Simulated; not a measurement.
A plane-wave DFT run (scalar-relativistic PAW potentials unless the input names others): input and command.

```yaml
crystal:
  lattice:
    - [-2.0446280232, 2.0446280232, 2.6743889739]
    - [2.0446280232, -2.0446280232, 2.6743889739]
    - [2.0446280232, 2.0446280232, -2.6743889739]
  atoms:
    - { symbol: Al, position: [0.75, 0.25, 0.5] }
    - { symbol: Al, position: [0.25, 0.75, 0.5] }
    - { symbol: Cu, position: [0.5, 0.5, 0.0] }
basis:
  ecutwfc: 420
  ecutrho_ratio: 1
kpoints:
  mp_grid: { grid: [16, 16, 16] }
hamiltonian:
  xc: pbe
scf:
  occupations: { method: gaussian, width: 0.15 }
  max_iter: 80
output:
  forces: true
  eigenvalues: true
  stress: true
```

```bash
dft run input.yaml --threads 1 --pin off --max-ram 2560MiB --backend cpu --events-out ev --progress --plain --runs-dir out
```

Abridged log:
```
Basis set: ecut = 420 eV, 885 PW (Γ), exchange–correlation on 40×40×40 points (8 copies of the dense FFT grid, shifted against one another)
Bands: 17, of which v1, the nominal top of the filled ones, is band 13 counted from 1 (12 counted from 0)
Symmetry: 16 space group operations
k-points: 349 of 4096
SCF iter   1: F=—  HF=-7702.597104 eV  |F-HF|=—  |Δ(HF+E_count)|=         —  Δρ=1.28e-2  dr2=4.91e-2  ethr=1.77e-3  ⟨swp⟩=5.1  Hψ=29582  notcnv=0
SCF iter   2: F=—  HF=-7702.599239 eV  |F-HF|=—  |Δ(HF+E_count)|=   2.13e-3  Δρ=1.20e-2  dr2=3.58e-2  ethr=1.97e-4  ⟨swp⟩=2.2  Hψ=13021  notcnv=0  defer=82
SCF iter   3: F=—  HF=-7702.589425 eV  |F-HF|=—  |Δ(HF+E_count)|=   9.81e-3  Δρ=9.78e-4  dr2=5.10e-4  ethr=1.43e-4  ⟨swp⟩=2.0  Hψ=9136  notcnv=0  defer=82
SCF iter   4: F=—  HF=-7702.589215 eV  |F-HF|=—  |Δ(HF+E_count)|=   2.10e-4  Δρ=4.67e-4  dr2=4.05e-5  ethr=2.04e-6  ⟨swp⟩=2.1  Hψ=9101  notcnv=0  defer=62
SCF iter   5: F=—  HF=-7702.589835 eV  |F-HF|=—  |Δ(HF+E_count)|=   6.20e-4  Δρ=1.79e-4  dr2=6.72e-6  ethr=1.62e-7  ⟨swp⟩=2.0  Hψ=8842  notcnv=0  defer=60
SCF iter   6: F=—  HF=-7702.589836 eV  |F-HF|=—  |Δ(HF+E_count)|=   1.65e-6  Δρ=5.00e-5  dr2=9.59e-7  ethr=2.69e-8  ⟨swp⟩=2.1  Hψ=8428  notcnv=0  defer=60
SCF iter   7: F=-7702.589837 eV  HF=-7702.589837 eV  |F-HF|=8.96e-9  |Δ(HF+E_count)|=   1.50e-7  Δρ=1.23e-5  dr2=7.21e-8  ethr=4.00e-10  ⟨swp⟩=3.9  Hψ=22266  notcnv=0
SCF 1 converged in 7 iterations: F = -7702.589837 eV  dr2 = 7.21e-8
SCF converged after 7 iterations
Free energy (F): -7702.589837 eV
Harris-Foulkes:  -7702.589837 eV  (|F-HF|=8.96e-9)
Internal energy: -7702.579566 eV  (E = F + TS)
E sigma→0 (E₀):  -7702.584702 eV
Entropy (-TS):   -0.010270 eV (-3.423 meV/atom)
Fermi energy:    10.084365 eV
--- Forces (eV/Å), atoms counted from 1 ---
  atom   1  Al     0.00000000     0.00000000     0.00000000
  atom   2  Al     0.00000000     0.00000000     0.00000000
  atom   3  Cu     0.00000000     0.00000000     0.00000000
--- Stress (GPa, compression-positive) ---
       31.063421       0.000000       0.000000
        0.000000      31.063421       0.000000
        0.000000       0.000000      44.120376
  P = ⅓ Tr σ = 35.4157 GPa (354.157 kbar)
```

Find the fault.

The fault is a density cutoff too low for products of the waves, which reach up to 4 times the waves' cutoff (basis.ecutrho_ratio: not typed → 1, the first being the value of the sound run). Setting it back cures it. The log, from which this was withheld above, says: «Warning: basis.ecutrho_ratio = 1 (ecutrho = 420 eV) is below the records' recommended 1680 eV» «settings of this run that can trade accuracy for cost: basis.ecutrho_ratio < 4. Do not mix this run's numbers with those of runs without the same settings; the input reference describes each key» The run converged all the same, with an energy at zero smearing 672 meV/atom below the reference's, pressure 35.42 GPa, largest force 0.000 eV/Å, no gap on the mesh, so convergence alone doesn't show that an input is right. A reference run from the same start on usual settings converged with pressure 9.35 GPa, largest force 0.000 eV/Å, no gap on the mesh.

The run took 19 s on 1 thread of Intel(R) Xeon(R) Platinum 8259CL CPU @ 2.50GHz (Skylake/Cascade Lake), on a shared host, peak memory 0.59 GiB.